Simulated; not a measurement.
Input and command of a calculation (plane waves; scalar-relativistic PAW potentials unless the input names others):

```yaml
crystal:
  lattice:
    - [6.558081161, 5.6794648854, 0.0]
    - [1.6395202902, -8.5191973282, 0.0]
    - [0.0, 0.0, -12.7928249833]
  atoms:
    - { symbol: W, position: [0.5213564655, 0.9045281946, 0.7469864891] }
    - { symbol: W, position: [0.383171729, 0.4786435345, 0.7469864891] }
    - { symbol: W, position: [0.239150093, 0.0480843063, 0.7468732606] }
    - { symbol: W, position: [0.8089342133, 0.760849907, 0.7468732606] }
    - { symbol: W, position: [0.6666666667, 0.3333333333, 0.7475744224] }
    - { symbol: W, position: [0.0954718054, 0.616828271, 0.7469864891] }
    - { symbol: W, position: [0.9519156937, 0.1910657867, 0.7468732606] }
    - { symbol: W, position: [0.3333333333, 0.6666666667, 0.2524255776] }
    - { symbol: W, position: [0.1910657867, 0.239150093, 0.2531267394] }
    - { symbol: W, position: [0.0480843063, 0.8089342133, 0.2531267394] }
    - { symbol: W, position: [0.616828271, 0.5213564655, 0.2530135109] }
    - { symbol: W, position: [0.4786435345, 0.0954718054, 0.2530135109] }
    - { symbol: W, position: [0.9045281946, 0.383171729, 0.2530135109] }
    - { symbol: W, position: [0.760849907, 0.9519156937, 0.2531267394] }
    - { symbol: Se, position: [0.3333333333, 0.6666666667, 0.615039061] }
    - { symbol: Se, position: [0.1909818842, 0.2389267922, 0.6158331339] }
    - { symbol: Se, position: [0.047944908, 0.8090181158, 0.6158331339] }
    - { symbol: Se, position: [0.6196944637, 0.5238652294, 0.6153893204] }
    - { symbol: Se, position: [0.4761347706, 0.0958292343, 0.6153893204] }
    - { symbol: Se, position: [0.9041707657, 0.3803055363, 0.6153893204] }
    - { symbol: Se, position: [0.7610732078, 0.952055092, 0.6158331339] }
    - { symbol: Se, position: [0.5242727992, 0.9043000085, 0.1206193595] }
    - { symbol: Se, position: [0.3800272092, 0.4757272008, 0.1206193595] }
    - { symbol: Se, position: [0.2423912974, 0.0486534596, 0.1227890082] }
    - { symbol: Se, position: [0.8062621622, 0.7576087026, 0.1227890082] }
    - { symbol: Se, position: [0.6666666667, 0.3333333333, 0.120705288] }
    - { symbol: Se, position: [0.0956999915, 0.6199727908, 0.1206193595] }
    - { symbol: Se, position: [0.9513465404, 0.1937378378, 0.1227890082] }
    - { symbol: Se, position: [0.3333333333, 0.6666666667, 0.879294712] }
    - { symbol: Se, position: [0.1937378378, 0.2423912974, 0.8772109918] }
    - { symbol: Se, position: [0.0486534596, 0.8062621622, 0.8772109918] }
    - { symbol: Se, position: [0.6199727908, 0.5242727992, 0.8793806405] }
    - { symbol: Se, position: [0.4757272008, 0.0956999915, 0.8793806405] }
    - { symbol: Se, position: [0.9043000085, 0.3800272092, 0.8793806405] }
    - { symbol: Se, position: [0.7576087026, 0.9513465404, 0.8772109918] }
    - { symbol: Se, position: [0.5238652294, 0.9041707657, 0.3846106796] }
    - { symbol: Se, position: [0.3803055363, 0.4761347706, 0.3846106796] }
    - { symbol: Se, position: [0.2389267922, 0.047944908, 0.3841668661] }
    - { symbol: Se, position: [0.8090181158, 0.7610732078, 0.3841668661] }
    - { symbol: Se, position: [0.6666666667, 0.3333333333, 0.384960939] }
    - { symbol: Se, position: [0.0958292343, 0.6196944637, 0.3846106796] }
    - { symbol: Se, position: [0.952055092, 0.1909818842, 0.3841668661] }
    - { symbol: Li, position: [0.0, 0.0, 0.0] }
  host:
    lattice:
      - [3.2790405805, 0.0, 0.0]
      - [-1.6395202902, 2.8397324427, 0.0]
      - [0.0, 0.0, 12.7928249833]
    atoms:
      - { symbol: W, position: [0.6666666667, 0.3333333333, 0.2500159354] }
      - { symbol: W, position: [0.3333333333, 0.6666666667, 0.7499840646] }
      - { symbol: Se, position: [0.3333333333, 0.6666666667, 0.3816758324] }
      - { symbol: Se, position: [0.6666666667, 0.3333333333, 0.8816435266] }
      - { symbol: Se, position: [0.3333333333, 0.6666666667, 0.1183564734] }
      - { symbol: Se, position: [0.6666666667, 0.3333333333, 0.6183241676] }
total_charge: 1
basis:
  xc_grid: 2
  precision: f64
kpoints:
  mp_grid: { grid: [2, 2, 2], shift: [0.0, 0.0, 0.0] }
hamiltonian:
  xc: pbe
  dispersion: d3bj
  hubbard: { sites: [{ species: W, l: d, u_eff: 4.0 }], double_counting: amf }
  pseudopotentials: { kind: paw, source: jth }
scf:
  occupations: { method: gaussian, width: 0.01 }
  eigensolver: { kind: davidson }
output:
  forces: true
  eigenvalues: true
```

```bash
dft run input.yaml --threads 4 --pin off --max-ram 10240MiB --backend cpu --events-out ev --progress --plain --runs-dir out
```

Abridged log:
```
Warning: <dir> the checks of this W dataset prove no rule for summing its radial tables, as where they were carried onto another mesh than they were made on, and Gregory's rule is taken, under which a leading mesh point left out moves its sums only by what lay on the interval it spanned. ...
Warning: <dir> the checks of this Se dataset prove no rule for summing its radial tables, as where they were carried onto another mesh than they were made on, and Gregory's rule is taken, under which a leading mesh point left out moves its sums only by what lay on the interval it spanned. ...
Warning: <dir> the checks of this Li dataset prove no rule for summing its radial tables, as where they were carried onto another mesh than they were made on, and Gregory's rule is taken, under which a leading mesh point left out moves its sums only by what lay on the interval it spanned. ...
Basis set: ecut = 1290 eV, 87735 PW (Γ), exchange–correlation on 250×250×384 points (8 copies of the dense FFT grid, shifted against one another)
Bands: 226, of which v1, the nominal top of the filled ones, is band 183 counted from 1 (182 counted from 0)
Symmetry: 6 space group operations
k-points: 4 of 8
SCF iter   1: F=—  HF=-217201.968319 eV  |F-HF|=—  |Δ(HF+E_count)|=         —  Δρ=3.50e-2  dr2=3.53e1  ethr=9.59e-3  ⟨swp⟩=2.2  Hψ=5216  notcnv=0
SCF iter   2: F=—  HF=-217196.726201 eV  |F-HF|=—  |Δ(HF+E_count)|=    5.24e0  Δρ=2.10e-2  dr2=6.22e0  ethr=9.59e-3  ⟨swp⟩=3.2  Hψ=1898  notcnv=0
SCF iter   3: F=—  HF=-217195.509073 eV  |F-HF|=—  |Δ(HF+E_count)|=    1.22e0  Δρ=7.69e-3  dr2=1.14e0  ethr=1.70e-3  ⟨swp⟩=4.8  Hψ=2282  notcnv=0  defer=3
SCF iter   4: F=—  HF=-217195.366374 eV  |F-HF|=—  |Δ(HF+E_count)|=   1.43e-1  Δρ=2.92e-3  dr2=1.52e-1  ethr=3.12e-4  ⟨swp⟩=7.5  Hψ=2283  notcnv=0
SCF iter   5: F=—  HF=-217195.376237 eV  |F-HF|=—  |Δ(HF+E_count)|=   9.86e-3  Δρ=1.94e-3  dr2=7.64e-2  ethr=4.16e-5  ⟨swp⟩=7.8  Hψ=2333  notcnv=0
SCF iter   6: F=—  HF=-217195.378085 eV  |F-HF|=—  |Δ(HF+E_count)|=   1.85e-3  Δρ=6.24e-4  dr2=6.60e-3  ethr=1.83e-6  ⟨swp⟩=7.8  Hψ=3833  notcnv=0
SCF iter   7: F=—  HF=-217195.380258 eV  |F-HF|=—  |Δ(HF+E_count)|=   2.17e-3  Δρ=1.65e-4  dr2=6.50e-4  ethr=1.80e-6  ⟨swp⟩=5.5  Hψ=2144  notcnv=0
SCF iter   8: F=—  HF=-217195.380605 eV  |F-HF|=—  |Δ(HF+E_count)|=   3.48e-4  Δρ=9.77e-5  dr2=2.10e-4  ethr=1.77e-7  ⟨swp⟩=3.5  Hψ=2018  notcnv=0
SCF iter   9: F=—  HF=-217195.380646 eV  |F-HF|=—  |Δ(HF+E_count)|=   4.02e-5  Δρ=4.70e-5  dr2=5.22e-5  ethr=5.75e-8  ⟨swp⟩=3.2  Hψ=1815  notcnv=0
SCF iter  10: F=—  HF=-217195.380652 eV  |F-HF|=—  |Δ(HF+E_count)|=   6.25e-6  Δρ=2.02e-5  dr2=8.54e-6  ethr=1.43e-8  ⟨swp⟩=3.0  Hψ=1847  notcnv=0
SCF iter  11: F=—  HF=-217195.380653 eV  |F-HF|=—  |Δ(HF+E_count)|=   1.55e-6  Δρ=5.59e-6  dr2=3.99e-7  ethr=2.33e-9  ⟨swp⟩=4.0  Hψ=1859  notcnv=0
SCF iter  12: F=-217195.380654 eV  HF=-217195.380654 eV  |F-HF|=1.34e-8  |Δ(HF+E_count)|=   3.63e-7  Δρ=1.51e-6  dr2=3.89e-8  ethr=1.09e-10  ⟨swp⟩=4.0  Hψ=2557  notcnv=0
SCF 1 converged in 12 iterations: F = -217195.380654 eV  dr2 = 3.89e-8
  Residual-converged pass: ⟨swp⟩=3.0  Hψ=1659  notcnv=0  max |occ|·‖R‖ = 6.3e-6 eV (tolerance 6.7e-6 eV) dr2=4.01e-8  dr2_onsite=2.68e-9  max |Δocc| = 0.0e0
SCF converged after 12 iterations
Free energy (F): -217195.380654 eV
Harris-Foulkes:  -217195.380654 eV  (|F-HF|=1.34e-8)
Internal energy: -217195.380654 eV  (E = F + TS)
E sigma→0 (E₀):  -217195.380654 eV
Fermi energy:    11.757735 eV
  E_disp       = -20.524618  (pairwise vdW)
DFT+U double counting: amf (around mean field; hamiltonian.hubbard.double_counting)
--- Forces (eV/Å), atoms counted from 1 ---
  atom   1  W     -0.02205366    -0.01148543     0.01687847
  atom   2  W      0.02097350    -0.01335631     0.01687847
  atom   3  W      0.01708084     0.00110268     0.02112333
  atom   4  W     -0.00949536     0.01424110     0.02112333
  atom   5  W      0.00000000     0.00000000    -0.01581432
  atom   6  W      0.00108016     0.02484174     0.01687847
  atom   7  W     -0.00758547    -0.01534378     0.02112333
  atom   8  W      0.00000000     0.00000000     0.01581432
  atom   9  W      0.00949536    -0.01424110    -0.02112333
  atom  10  W      0.00758547     0.01534378    -0.02112333
  atom  11  W     -0.02097350     0.01335631    -0.01687847
  atom  12  W      0.02205366     0.01148543    -0.01687847
  atom  13  W     -0.00108016    -0.02484174    -0.01687847
  atom  14  W     -0.01708084    -0.00110268    -0.02112333
  atom  15  Se     0.00000000     0.00000000     0.03981926
  atom  16  Se    -0.00245077     0.00042135     0.03098889
  atom  17  Se     0.00086048    -0.00233310     0.03098889
  atom  18  Se     0.00191857    -0.00083271     0.04008392
  atom  19  Se    -0.00168043    -0.00124518     0.04008392
  atom  20  Se    -0.00023814     0.00207789     0.04008392
  atom  21  Se     0.00159028     0.00191175     0.03098889
  atom  22  Se    -0.00350841     0.00368464     0.02989607
  atom  23  Se    -0.00143679    -0.00488070     0.02989607
  atom  24  Se    -0.01245720    -0.00861788     0.05110837
  atom  25  Se     0.01369191    -0.00647931     0.05110837
  atom  26  Se     0.00000000     0.00000000     0.02431189
  atom  27  Se     0.00494520     0.00119605     0.02989607
  atom  28  Se    -0.00123471     0.01509719     0.05110837
  atom  29  Se     0.00000000     0.00000000    -0.02431189
  atom  30  Se    -0.01369191     0.00647931    -0.05110837
  atom  31  Se     0.00123471    -0.01509719    -0.05110837
  atom  32  Se     0.00143679     0.00488070    -0.02989607
  atom  33  Se     0.00350841    -0.00368464    -0.02989607
  atom  34  Se    -0.00494520    -0.00119605    -0.02989607
  atom  35  Se     0.01245720     0.00861788    -0.05110837
  atom  36  Se     0.00168043     0.00124518    -0.04008392
  atom  37  Se    -0.00191857     0.00083271    -0.04008392
  atom  38  Se    -0.00159028    -0.00191175    -0.03098889
  atom  39  Se     0.00245077    -0.00042135    -0.03098889
  atom  40  Se     0.00000000     0.00000000    -0.03981926
  atom  41  Se     0.00023814    -0.00207789    -0.04008392
  atom  42  Se    -0.00086048     0.00233310    -0.03098889
  atom  43  Li     0.00000000     0.00000000     0.00000000
Occupation matrices written to <dir>
```

Apart from outputs, empty bands and the relaxation, which only the reference makes, the input differs from a reference run on usual settings in hamiltonian.hubbard: not typed → {"sites": [{"species": "W", "l": "d", "u_eff": 4.0}], "double_counting": "amf"}; hamiltonian.pseudopotentials: not typed → {"kind": "paw", "source": "jth"}; scf.eigensolver.kind: not typed → "davidson"; basis.precision: not typed → "f64"; basis.ecutwfc: 420 → not typed. The reference, at the same geometry, ended its own course with largest force 0.010 eV/Å, gap on the mesh 1.14 eV. This run converged in 12 SCF iterations with a total energy on another zero, largest force 0.053 eV/Å, gap on the mesh 1.24 eV.

It took 2.4 min on 4 threads of AMD EPYC 7B13 (Zen 3), with other jobs on the host, peak memory 8.9 GiB.